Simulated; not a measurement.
# Cs2NaInF6: a trial structure relaxed, part 2 of 2

Where does Cs2NaInF6 go from the start given, structure reported for this formula (Fm-3m, No. 225)?

DFT PBEsol, scalar-relativistic, plane waves, PAW. The steps go on from the part before.

## Step 4: Relaxing cell and atoms

File input.yaml:

```yaml
crystal:
  lattice:
    - [0.0, 4.4391198612, 4.4391198612]
    - [4.4391198612, 0.0, 4.4391198612]
    - [4.4391198612, 4.4391198612, 0.0]
  atoms:
    - { symbol: Cs, position: [0.25, 0.25, 0.25] }
    - { symbol: Cs, position: [0.75, 0.75, 0.75] }
    - { symbol: Na, position: [0.5, 0.5, 0.5] }
    - { symbol: In, position: [0.0, 0.0, 0.0] }
    - { symbol: F, position: [0.7642745164, 0.2357254836, 0.2357254836] }
    - { symbol: F, position: [0.2357254836, 0.7642745164, 0.2357254836] }
    - { symbol: F, position: [0.2357254836, 0.7642745164, 0.7642745164] }
    - { symbol: F, position: [0.7642745164, 0.2357254836, 0.7642745164] }
    - { symbol: F, position: [0.2357254836, 0.2357254836, 0.7642745164] }
    - { symbol: F, position: [0.7642745164, 0.7642745164, 0.2357254836] }
basis:
  ecutwfc: 420
kpoints:
  mp_grid: { grid: [6, 6, 6] }
hamiltonian:
  xc: pbesol
scf:
  occupations: { method: gaussian, width: 0.02 }
output:
  forces: true
  stress: true
  eigenvalues: true
relax:
  adjacent_minimum: "off"
  f_tol: 0.01
  max_steps: 80
  cell: { stress_tol: 0.05 }
```

Run with:

```sh
> dft run input.yaml --threads 1 --pin off --max-ram 2560MiB --backend cpu --events-out ev --progress --plain --runs-dir out
```

What it wrote:

```text
Warning: RAYON_NUM_THREADS=1 ignored (pool sized by the plan → 1); use --threads N
Engine: dft, aarch64-unknown-linux-gnu
Pseudopotentials: kind: paw
Pseudopotential: Cs, paw, valence charge 9, recommended cutoff 420 eV (normal), Cs.paw
Pseudopotential: Na, paw, valence charge 9, recommended cutoff 420 eV (normal), Na.paw
Pseudopotential: In, paw, valence charge 13, recommended cutoff 420 eV (normal), In.paw
Pseudopotential: F, paw, valence charge 7, recommended cutoff 420 eV (normal), F.paw
Functional definition: PBEsol
  exchange = pbesol_x
  correlation = pbesol_c
Crystal: 10 atoms, lattice volume = 174.953 Å³
Basis set: ecut = 420 eV, 3479 PW (Γ), exchange–correlation on 90×90×90 points (8 copies of the dense FFT grid, shifted against one another)
Bands: 51, of which v1, the nominal top of the filled ones, is band 41 counted from 1 (40 counted from 0)
Symmetry: 48 space group operations
Space group: Fm-3m (ITA 225), of the structure as read, at distance tolerance 5.6e-5 Å
k-points: 16 of 216
Non-local potential: Cs, projectors of the file, l = 0: 3, l = 1: 2, l = 2: 2, l = 3: 2
Non-local potential: Na, projectors of the file, l = 0: 3, l = 1: 2, l = 2: 1
Non-local potential: In, projectors of the file, l = 0: 2, l = 1: 2, l = 2: 2, l = 3: 2
Non-local potential: F, projectors of the file, l = 0: 2, l = 1: 2, l = 2: 1
PAW form: soft (Blöchl's): semilocal exchange-correlation on the pseudo side does not see the compensation charge
PAW frozen core: Cs, regenerated for the run's functional, and the local potential with it (the file was generated under x = pbe(κ = 0.804, μ = 0.2195149727645171), c = pbe(β = 0.06672455060314922))
PAW frozen core: Na, regenerated for the run's functional, and the local potential with it (the file was generated under x = pbe(κ = 0.804, μ = 0.2195149727645171), c = pbe(β = 0.06672455060314922))
PAW frozen core: In, regenerated for the run's functional, and the local potential with it (the file was generated under x = pbe(κ = 0.804, μ = 0.2195149727645171), c = pbe(β = 0.06672455060314922))
PAW frozen core: F, regenerated for the run's functional, and the local potential with it (the file was generated under x = pbe(κ = 0.804, μ = 0.2195149727645171), c = pbe(β = 0.06672455060314922))
PAW one-centre angular grid: Cs, 194 points (default); XC on 64 Gauss nodes
PAW one-centre angular grid: Na, 110 points (default); XC on 64 Gauss nodes
PAW one-centre angular grid: In, 590 points (default); XC on 64 Gauss nodes
PAW one-centre angular grid: F, 110 points (default); XC on 64 Gauss nodes
Initial density: superposition of atomic densities (neutral atoms: chi_scale 0, normalization atom), corrected by the library's trained network
Initial wavefunctions: pseudopotential atomic-orbital guess
Functional: x = pbesol(κ = 0.804, μ = 0.12345679012345678), c = pbesol(β = 0.046)
SCF iter   1: F=—  HF=-22986.370399 eV  |F-HF|=—  |Δ(HF+E_count)|=         —  Δρ=1.22e-2  dr2=1.70e-1  ethr=1.77e-3  ⟨swp⟩=7.8  Hψ=3824  notcnv=0  defer=8
preconditioner: auto → Resta (q_TF=auto, 2.405 Å⁻¹)  ε∞=3.1  [insulator: Δε(μ)=5.400 eV  Ē_g=17.148 eV  σ=0.020 eV  W_gap=1.00  n_scr=50 (ndim 8)  ℏωp=25.1 eV  f_vac=0.040  D(μ)=0.00/eV (n_scr^D=0)  ε∞_Penn≈3.1]
SCF iter   2: F=—  HF=-22986.322309 eV  |F-HF|=—  |Δ(HF+E_count)|=   4.81e-2  Δρ=2.75e-3  dr2=5.34e-3  ethr=2.07e-4  ⟨swp⟩=2.2  Hψ=1662  notcnv=0  defer=61
SCF iter   3: F=—  HF=-22986.321199 eV  |F-HF|=—  |Δ(HF+E_count)|=   1.11e-3  Δρ=7.69e-4  dr2=8.04e-4  ethr=6.51e-6  ⟨swp⟩=2.8  Hψ=1446  notcnv=0  defer=62
SCF iter   4: F=—  HF=-22986.321336 eV  |F-HF|=—  |Δ(HF+E_count)|=   1.37e-4  Δρ=1.85e-4  dr2=4.68e-5  ethr=9.81e-7  ⟨swp⟩=2.8  Hψ=1258  notcnv=0  defer=62
SCF iter   5: F=—  HF=-22986.321483 eV  |F-HF|=—  |Δ(HF+E_count)|=   1.47e-4  Δρ=3.22e-5  dr2=1.63e-6  ethr=5.71e-8  ⟨swp⟩=2.1  Hψ=1220  notcnv=0  defer=62
SCF iter   6: F=—  HF=-22986.321486 eV  |F-HF|=—  |Δ(HF+E_count)|=   2.89e-6  Δρ=8.79e-6  dr2=1.23e-7  ethr=1.22e-10  ⟨swp⟩=11.5  Hψ=3894  notcnv=0
SCF iter   7: F=-22986.321486 eV  HF=-22986.321486 eV  |F-HF|=7.41e-9  |Δ(HF+E_count)|=   1.54e-7  Δρ=1.95e-6  dr2=9.10e-9  ethr=1.22e-10  ⟨swp⟩=5.0  Hψ=3040  notcnv=0
SCF 1 converged in 7 iterations: F = -22986.321486 eV  dr2 = 9.10e-9
relax step   1: F+E_penalty+E_count = -22986.32148605 eV  Δ(F+E_penalty+E_count) = +0.000e0 eV  max|allowed force component| = 1.463e-2 eV/Å  Δτ_max = 0.0000 Å  P = +0.022 GPa  Ω = 174.953 Å³  (7 SCF iters, dr2 threshold 1.00e-7 eV, accepted)
Crystal: 10 atoms, lattice volume = 174.937 Å³
Initial density: handed on by an earlier stage of this run
Initial wavefunctions: those handed on with the density
iter 1 solved again at ethr=1.31e-8 eV; its pass at ethr=3.10e-3 eV (dr2=1.07e-5 eV) is discarded
SCF iter   1: F=—  HF=-22986.321567 eV  |F-HF|=—  |Δ(HF+E_count)|=         —  Δρ=1.48e-4  dr2=1.18e-5  ethr=1.31e-8  ⟨swp⟩=1.8  Hψ=2382  notcnv=0
preconditioner: auto → Resta (q_TF=auto, 2.405 Å⁻¹)  ε∞=3.1  [insulator: Δε(μ)=5.543 eV  Ē_g=17.237 eV  σ=0.020 eV  W_gap=1.00  n_scr=50 (ndim 8)  ℏωp=25.1 eV  f_vac=0.032  D(μ)=0.00/eV (n_scr^D=0)  ε∞_Penn≈3.1]
SCF iter   2: F=—  HF=-22986.321574 eV  |F-HF|=—  |Δ(HF+E_count)|=   7.01e-6  Δρ=6.99e-5  dr2=1.83e-6  ethr=1.31e-8  ⟨swp⟩=2.0  Hψ=1103  notcnv=0
SCF iter   3: F=—  HF=-22986.321574 eV  |F-HF|=—  |Δ(HF+E_count)|=   3.30e-7  Δρ=2.48e-5  dr2=2.53e-7  ethr=2.23e-9  ⟨swp⟩=2.0  Hψ=1104  notcnv=0
SCF iter   4: F=-22986.321574 eV  HF=-22986.321574 eV  |F-HF|=3.11e-9  |Δ(HF+E_count)|=   4.23e-8  Δρ=4.07e-6  dr2=9.05e-9  ethr=1.63e-11  ⟨swp⟩=4.4  Hψ=3640  notcnv=0
SCF 2 converged in 4 iterations: F = -22986.321574 eV  dr2 = 9.05e-9
relax step   2: F+E_penalty+E_count = -22986.32157411 eV  Δ(F+E_penalty+E_count) = -8.807e-5 eV  max|allowed force component| = 2.841e-3 eV/Å  Δτ_max = 0.0008 Å  P = -0.007 GPa  Ω = 174.937 Å³  energy of the carried Pulay correction = +4.654e-5 eV  (4 SCF iters, dr2 threshold 1.34e-8 eV, accepted)
Initial wavefunctions: pseudopotential atomic-orbital guess (no wavefunctions were taken with the density)
iter 1 solved again at ethr=6.15e-8 eV; its pass at ethr=3.10e-3 eV (dr2=5.04e-5 eV) is discarded
SCF iter   1: F=—  HF=-22986.321466 eV  |F-HF|=—  |Δ(HF+E_count)|=         —  Δρ=5.80e-6  dr2=1.92e-8  ethr=6.15e-8  ⟨swp⟩=4.2  Hψ=6078  notcnv=0
preconditioner: auto → Resta (q_TF=auto, 2.405 Å⁻¹)  ε∞=3.1  [insulator: Δε(μ)=5.544 eV  Ē_g=17.237 eV  σ=0.020 eV  W_gap=1.00  n_scr=50 (ndim 8)  ℏωp=25.1 eV  f_vac=0.032  D(μ)=0.00/eV (n_scr^D=0)  ε∞_Penn≈3.1]
SCF iter   2: F=—  HF=-22986.321574 eV  |F-HF|=—  |Δ(HF+E_count)|=   1.08e-4  Δρ=2.81e-6  dr2=8.28e-9  ethr=2.34e-11  ⟨swp⟩=2.9  Hψ=1737  notcnv=0
SCF iter   3: F=—  HF=-22986.321574 eV  |F-HF|=—  |Δ(HF+E_count)|=   1.58e-9  Δρ=1.49e-6  dr2=2.72e-9  ethr=1.01e-11  ⟨swp⟩=2.6  Hψ=1174  notcnv=0
SCF iter   4: F=—  HF=-22986.321574 eV  |F-HF|=—  |Δ(HF+E_count)|=  1.09e-10  Δρ=5.25e-7  dr2=2.76e-10  ethr=3.31e-12  ⟨swp⟩=2.1  Hψ=1438  notcnv=0
SCF iter   5: F=—  HF=-22986.321574 eV  |F-HF|=—  |Δ(HF+E_count)|=  9.46e-11  Δρ=3.29e-7  dr2=1.03e-10  ethr=1.00e-12  ⟨swp⟩=5.1  Hψ=2874  notcnv=0
SCF iter   6: F=-22986.321574 eV  HF=-22986.321574 eV  |F-HF|=7.28e-12  |Δ(HF+E_count)|=    0.00e0  Δρ=1.13e-7  dr2=1.60e-11  ethr=1.00e-12  ⟨swp⟩=4.0  Hψ=2376  notcnv=0
SCF 3 converged in 6 iterations: F = -22986.321574 eV  dr2 = 1.60e-11
relax step   3: F+E_penalty+E_count = -22986.32157411 eV  Δ(F+E_penalty+E_count) = -1.626e-9 eV  max|allowed force component| = 2.868e-3 eV/Å  Δτ_max = 0.0000 Å  P = -0.007 GPa  Ω = 174.937 Å³  stress off target by 6.96e-3 GPa  SCF on the basis re-selected at this cell (its energy is not comparable with the rows above)  (6 SCF iters)
basis re-selected at this cell: Δ(F+E_penalty+E_count) = -1.626e-9 eV, ΔP = -0.000 GPa vs the last step (what re-selecting the basis moved, of the pressure what is left beyond the Pulay correction that the steps carried, after the strain that the cell walked since its last selection, with what the two solves' SCF thresholds leave and, on support functions, any second-order correction that the steps lacked; it is no measure of the basis error at this ecutwfc). This SCF's stress stands 6.96e-3 GPa from its target on what of the cell is left free (relax.cell.stress_tol is 5.00e-2 GPa) and its largest allowed force component is 2.87e-3 eV/Å (relax.f_tol is 1.00e-2 eV/Å): within both
SCF converged after 6 iterations
Free energy (F): -22986.321574 eV
Harris-Foulkes:  -22986.321574 eV  (|F-HF|=7.28e-12)
Internal energy: -22986.321574 eV  (E = F + TS)
E sigma→0 (E₀):  -22986.321574 eV
Fermi energy:    5.218878 eV
--- Per-component energies (eV) ---
  E_band       = -485.335460
  E_kinetic    = 1890.960414
  E_local      = -6935.274199  (includes V_loc(G=0)·N_el)
  E_nonlocal   = 994.656418
  E_hartree    = 2683.543136
  E_xc         = -1069.947519
  E_vxc        = -1011.904090  (∫ρ·V_xc dr)
  E_paw        = -15473.541629  (= ΣΔE_a)
  E_vpaw       = -790.872440  (= ΣTr[D̂ρ^β])
  E_aug_tail   = 0.012145  (compensation charges beyond the density's cutoff)
  E_ewald      = -5077.563913
  E_core_change = 0.833572  (= ΣΔE_core)
  E_smearing   = -0.000000  (= −TS)
  E_closure    = 0.000000  (closes the sum)
  Σ components = -22986.321574   (vs F -22986.321574, Δ=0.00e0)
--- Forces (eV/Å), atoms counted from 1 ---
  atom   1  Cs    -0.00000000    -0.00000000    -0.00000000
  atom   2  Cs     0.00000000    -0.00000000     0.00000000
  atom   3  Na     0.00000000    -0.00000000    -0.00000000
  atom   4  In    -0.00000000     0.00000000    -0.00000000
  atom   5  F      0.00286843    -0.00000000    -0.00000000
  atom   6  F     -0.00000000     0.00286843    -0.00000000
  atom   7  F     -0.00286843     0.00000000     0.00000000
  atom   8  F      0.00000000    -0.00286843     0.00000000
  atom   9  F     -0.00000000    -0.00000000     0.00286843
  atom  10  F      0.00000000     0.00000000    -0.00286843
  max |Σ_I F_I| component: 2.34e-18 eV/Å
--- Stress (GPa, compression-positive) ---
       -0.006959      -0.000000      -0.000000
       -0.000000      -0.006959       0.000000
       -0.000000       0.000000      -0.006959
  P = ⅓ Tr σ = -0.0070 GPa (-0.070 kbar)
--- Band table (eV; the first three rows and the last of 16) ---
  k-point 0: bands = ["-44.2859", "-17.1582", "-16.8995", "-16.8995", "-16.8995", "-16.7825", "-16.7825", "-16.2176", "-16.2176", "-16.2176", "-14.4508", "-14.4287", "-7.9245", "-7.9245", "-7.9245", "-7.8276", "-7.8276", "-1.9836", "-1.9836", "-1.9836", "-1.5906", "-1.5906", "-1.5906", "-1.4020", "0.7417", "0.7417", "0.7417", "1.9761", "1.9761", "1.9761", "2.2119", "2.2119", "2.2119", "2.3086", "2.3086", "2.3610", "2.3610", "2.3610", "2.4229", "2.4229", "2.4229", "7.9909", "10.9813", "10.9813", "11.0567", "11.0567", "11.0567", "12.5317", "13.7381", "13.7381", "13.7381"]
  k-point 1: bands = ["-44.2859", "-17.1575", "-16.9131", "-16.9131", "-16.8823", "-16.7654", "-16.7654", "-16.2307", "-16.2215", "-16.2215", "-14.4578", "-14.4373", "-7.9238", "-7.9238", "-7.9221", "-7.8287", "-7.8287", "-1.9331", "-1.9331", "-1.8759", "-1.5821", "-1.5821", "-1.5162", "-1.3329", "0.6233", "0.7480", "0.7480", "1.9335", "1.9335", "1.9995", "2.0524", "2.1714", "2.1714", "2.1730", "2.2630", "2.2630", "2.3238", "2.3238", "2.3979", "2.4237", "2.4237", "8.2614", "11.1105", "11.1946", "11.1946", "11.3012", "11.3012", "12.7429", "13.7167", "13.7196", "13.7196"]
  k-point 2: bands = ["-44.2859", "-17.1557", "-16.9338", "-16.9338", "-16.8460", "-16.7375", "-16.7375", "-16.2595", "-16.2297", "-16.2297", "-14.4698", "-14.4562", "-7.9225", "-7.9225", "-7.9176", "-7.8308", "-7.8308", "-1.8058", "-1.8058", "-1.6045", "-1.5879", "-1.5879", "-1.3805", "-1.1652", "0.3488", "0.7586", "0.7586", "1.6938", "1.8338", "1.8733", "1.8733", "2.0251", "2.0251", "2.0581", "2.1633", "2.1633", "2.2903", "2.2903", "2.3351", "2.4372", "2.4372", "8.8314", "11.1783", "11.7537", "11.7537", "11.9075", "11.9075", "13.2851", "13.5365", "13.5365", "13.7436"]
  k-point 15: bands = ["-44.2859", "-17.0697", "-16.9232", "-16.9112", "-16.8726", "-16.8447", "-16.7494", "-16.2389", "-16.2220", "-16.2194", "-14.4848", "-14.4772", "-7.9195", "-7.9184", "-7.9162", "-7.8466", "-7.8297", "-1.7244", "-1.6650", "-1.6154", "-1.4252", "-1.2493", "-1.1559", "-1.0668", "0.4747", "0.5538", "0.6262", "1.3536", "1.5263", "1.8406", "1.8514", "1.8925", "1.9297", "1.9331", "2.0121", "2.1445", "2.1589", "2.1621", "2.2918", "2.3011", "2.3870", "9.3960", "11.6135", "12.0270", "12.1752", "12.1886", "13.1980", "13.2943", "13.5372", "13.6685", "13.7806"]
--- Relaxed structure (2 steps of the walk, 2 accepted, 1 SCFs on fresh bases) ---
  F+E_penalty+E_count = -22986.32157411 eV   max|allowed force component| = 2.868e-3 eV/Å   (the final SCF, on the basis selected at the relaxed cell)
  cell:  # Å, volume = 174.9368 Å³
    - [-4.4186429347766446e-35, 4.438985458860538, 4.438985458860538]
    - [4.438985458860538, -2.547686016447795e-35, 4.438985458860538]
    - [4.438985458860538, 4.438985458860538, -1.8709569183288496e-35]
  atoms:
    - { symbol: Cs, position: [0.24999999999999997, 0.24999999999999997, 0.24999999999999997] }
    - { symbol: Cs, position: [0.7499999999999999, 0.7499999999999999, 0.7499999999999999] }
    - { symbol: Na, position: [0.49999999999999994, 0.49999999999999994, 0.49999999999999994] }
    - { symbol: In, position: [1.2211904683650638e-21, -1.221190468365062e-21, 1.2211904683650819e-21] }
    - { symbol: F, position: [0.7641837689815592, 0.23581623101844068, 0.23581623101844068] }
    - { symbol: F, position: [0.23581623101844068, 0.7641837689815592, 0.23581623101844068] }
    - { symbol: F, position: [0.23581623101844063, 0.7641837689815593, 0.7641837689815592] }
    - { symbol: F, position: [0.7641837689815593, 0.23581623101844063, 0.7641837689815592] }
    - { symbol: F, position: [0.2358162310184407, 0.2358162310184407, 0.7641837689815592] }
    - { symbol: F, position: [0.7641837689815593, 0.7641837689815593, 0.23581623101844063] }
```

It took 35 s on 1 thread of Arm Neoverse V1, shared host; peak memory 0.5 GiB.

Relaxation path:

```
step  E - E(step 1) (eV/cell)  largest force component (eV/Å)  pressure (GPa)  volume (Å³)
   1                   0.0000                          0.0146            0.02       174.95
   2                  -0.0001                          0.0028           -0.01       174.94
   3                  -0.0001                          0.0029           -0.01       174.94
```

Step 1 is the start. Step 3 repeats the geometry before it on a plane-wave basis chosen anew for that cell, so its energy need not be comparable with the rows above.

Lengths and angles in the start's conventional setting:

|  | before | after | change |
| --- | --- | --- | --- |
| a (Å) | 8.878 | 8.878 | 0.0 % |
| b (Å) | 8.878 | 8.878 | 0.0 % |
| c (Å) | 8.878 | 8.878 | 0.0 % |
| volume (Å³/atom) | 17.50 | 17.49 | 0.0 % |
| shortest distance (Å) | 2.093 | 2.094 | 0.0 % |
| space group (0.01 Å) | Fm-3m | Fm-3m | same |

Forces and stress were held to the start's 48 operations: a distortion of lower symmetry was not tested.

## Step 5: Variant: dispersion d3bjatm, occupations.width 0.2

File input.yaml:

```yaml
crystal:
  lattice:
    - [0.0, 4.4389854589, 4.4389854589]
    - [4.4389854589, 0.0, 4.4389854589]
    - [4.4389854589, 4.4389854589, 0.0]
  atoms:
    - { symbol: Cs, position: [0.25, 0.25, 0.25] }
    - { symbol: Cs, position: [0.75, 0.75, 0.75] }
    - { symbol: Na, position: [0.5, 0.5, 0.5] }
    - { symbol: In, position: [0.0, 0.0, 0.0] }
    - { symbol: F, position: [0.764183769, 0.235816231, 0.235816231] }
    - { symbol: F, position: [0.235816231, 0.764183769, 0.235816231] }
    - { symbol: F, position: [0.235816231, 0.764183769, 0.764183769] }
    - { symbol: F, position: [0.764183769, 0.235816231, 0.764183769] }
    - { symbol: F, position: [0.235816231, 0.235816231, 0.764183769] }
    - { symbol: F, position: [0.764183769, 0.764183769, 0.235816231] }
basis:
  ecutwfc: 420
kpoints:
  mp_grid: { grid: [6, 6, 6] }
hamiltonian:
  xc: pbesol
  dispersion: d3bjatm
scf:
  occupations: { method: gaussian, width: 0.2 }
output:
  forces: true
  eigenvalues: true
  stress: true
```

Run with:

```sh
> dft run input.yaml --threads 1 --pin off --max-ram 2560MiB --backend cpu --events-out ev --progress --plain --runs-dir out
```

What it wrote, cut to the lines that bear on the results:

```text
Warning: RAYON_NUM_THREADS=1 ignored (pool sized by the plan → 1); use --threads N
[...]
[... 6 set-up lines as earlier in the session ...]
[...]
Crystal: 10 atoms, lattice volume = 174.937 Å³
Basis set: ecut = 420 eV, 3479 PW (Γ), exchange–correlation on 90×90×90 points (8 copies of the dense FFT grid, shifted against one another)
Bands: 51, of which v1, the nominal top of the filled ones, is band 41 counted from 1 (40 counted from 0)
[... 1 set-up line as earlier in the session ...]
[...]
SCF iter   7: F=-22987.662089 eV  HF=-22987.662089 eV  |F-HF|=8.89e-9  |Δ(HF+E_count)|=   3.15e-7  Δρ=2.03e-6  dr2=1.04e-8  ethr=1.22e-10  ⟨swp⟩=9.5  Hψ=3364  notcnv=0
[...]
SCF converged after 7 iterations
Free energy (F): -22987.662089 eV
[...]
E sigma→0 (E₀):  -22987.662089 eV
Fermi energy:    5.232503 eV
[...]
--- Forces (eV/Å), atoms counted from 1 ---
  atom   1  Cs     0.00000000    -0.00000000     0.00000000
  atom   2  Cs     0.00000000     0.00000000    -0.00000000
  atom   3  Na     0.00000000    -0.00000000    -0.00000000
  atom   4  In    -0.00000000     0.00000000    -0.00000000
  atom   5  F      0.00380788     0.00000000    -0.00000000
  atom   6  F     -0.00000000     0.00380788     0.00000000
  atom   7  F     -0.00380788    -0.00000000     0.00000000
  atom   8  F      0.00000000    -0.00380788     0.00000000
[...]
--- Stress (GPa, compression-positive) ---
       -1.235626      -0.000000       0.000000
        0.000000      -1.235626       0.000000
        0.000000      -0.000000      -1.235626
  P = ⅓ Tr σ = -1.2356 GPa (-12.356 kbar)
--- Band table (eV; the first three rows and the last of 16) ---
[...]
```

Wall time 11 s (1 thread of Arm Neoverse V1, shared host); peak memory 0.48 GiB.

```tsv
run	ending	energy change	pressure (GPa)	gap (eV)	force (eV/Å)	cycles	time
step 4	converged	0	0.0	5.54	0.00	-	35 s
variant	converged	-134.1 meV/atom (σ→0) (dispersion and other settings together)	-1.2	5.54	0.00	7	11 s
```

Changing the dispersion term and smearing moves the energy by -134.1 meV/atom (σ→0 values), and the pressure goes from 0.0 to -1.2 GPa.

## Step 6: Results

The summary covers parts 1 to 2. Changes of volume or cell count from the first structure of part 1.

Formation energies count from the elements, computed with the same settings in runs not shown here.

```
                          quantity                                                                      value
               cell (conventional)  a = 8.878 Å, b = 8.878 Å, c = 8.878 Å, α = 90.00°, β = 90.00°, γ = 90.00°
                       space group                                                            Fm-3m (No. 225)
                            volume                                                              17.49 Å³/atom
                   gap on the mesh                                                                    5.54 eV
formation energy from the elements                                                             -2.760 eV/atom
```

What this shows: The space group stayed Fm-3m, and from the first guess the volume went from 17.65 to 17.49 Å³/atom. With -2.76 eV/atom it lies under the elements, which doesn't yet make it stable against other compounds of them.

The gaps are Kohn-Sham values of a semilocal functional, not quasiparticle or optical gaps. Such gaps usually fall short of the measured ones. Spin-orbit coupling is left out, though the cell holds In; it can move the gap.
